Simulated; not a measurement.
# HgI2, one structure, two calculations

Cell: an entry of the Crystallography Open Database (COD), atoms as given.

Space group Cmc2_1 (No. 36); a = 4.7336, b = 7.4083, c = 13.9430 Å.

| site | Wyckoff | site symmetry | x | y | z |
| --- | --- | --- | --- | --- | --- |
| Hg | 4a | m.. | 0.5000 | 0.8414 | 0.0039 |
| I3 | 4a | m.. | 0.5000 | 0.5894 | 0.1368 |
| I5 | 4a | m.. | 0.5000 | 0.0931 | 0.8711 |

One atom of each set is listed; the run and its k-mesh use a cell of 6 atoms with edges of 4.40, 4.40, 13.94 Å.

First run. The numbers come from a DFT calculation (PBE, plane waves and PAW, scalar-relativistic, 420 eV cutoff, Γ-centred 8×8×3 k-points, Fermi–Dirac smearing 0.01 eV).

| site | V_zz (10²¹ V/m²) | η |
| --- | --- | --- |
| Hg | -45.3 | 0.05 |
| I3 | 70.3 | 0.10 |
| I5 | 72.0 | 0.04 |

Second run. The same atoms and settings, except that the functional is r2SCAN and the cutoff is 500 eV.

Question: Given the first result, estimate the second.

Answer: 

```tsv
site	V_zz	η	change of V_zz
Hg	-52.5	0.04	-7.22
I3	68.6	0.08	-1.62
I5	70.1	0.03	-1.93
```

The largest change of V_zz is on Hg, from -45.3 to -52.5. In per cent, |V_zz| changes by +16 on Hg, -3 to -2 on I (all sites that start above 0.5).

Spin–orbit coupling is left out, which by the program's warning shifts gradients at and beside heavy atoms such as Hg by some per cent, and by up to a factor of two.
For the first run: The largest force is 0.3 eV/Å, so the atoms aren't at the calculated equilibrium and relaxing them would move these values.
For the second run: With these PAW files V_zz is typically within 2 to 3 % of all-electron values, but misses above 10 % occur on I.

Timing: of two timed runs behind this (inputs of 6 atoms), the shorter took 66 s of wall time and the longer 2.7 min, on one thread of Arm Neoverse V2. Launch command: `dft run input.yaml --threads 1 --pin off --max-ram 3072MiB --backend cpu --events-out ev --progress --plain --runs-dir out`. The hosts were shared, and the program was a development build.
